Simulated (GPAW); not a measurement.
FeO (Wuestite):

```
Fe O
1.0
     0.00000    2.15540    2.15540
     2.15540    0.00000    2.15540
     2.15540    2.15540    0.00000
Fe O
1 1
Direct
  0.00000 0.00000 0.00000
  0.50000 0.50000 0.50000
```

```yaml
Program: GPAW 26.7.0
Task: relaxation of cell and atoms
Functional: RPBE
Potentials_or_basis: the program's PAW data sets (release 1.2.1) made for this functional
Cutoff: 800 eV
Basis: pw
k_mesh: 8 × 8 × 8
Occupations: fermi-dirac, width 0.05 eV
Spin: collinear spin, ferromagnetic start
Starting_moments: "[3.0, 0.0] μB"
```

At the start: pressure 6.8 GPa; volume 10.01 Å³/atom.

Q: Where does the relaxation end?

A: Over 3 steps the energy falls by 8.8 meV/atom and the volume is 10.37 Å³/atom (+3.6 %); space group Fm-3m (No. 225, to 0.05 Å); moment 4.00 μB per cell.

Step by step:
```tsv
step	energy change (eV)	largest force (eV/Å)	pressure (GPa)	volume (Å³)
1	0.0000	0.0000	6.80	20.03
2	-0.0074	0.0000	4.99	20.21
3	-0.0176	0.0000	0.19	20.74
```

Final structure:
```
Fe O
1.0
     0.00000    2.18077    2.18077
     2.18077    0.00000    2.18077
     2.18077    2.18077    0.00000
Fe O
1 1
Direct
  0.00000 0.00000 0.00000
  0.50000 0.50000 0.50000
```

Caveat: each step starts from the last one's moments, so a moment once lost doesn't come back; the real-space grid changes only in steps as the cell moves; a cell with one magnetic atom can't hold antiferromagnetic order, which such compounds often take.

Run time: the RPBE cell relaxation behind this (2 atoms in its input) needed 61 s on one thread of Arm Neoverse V1. The host was shared with other jobs.
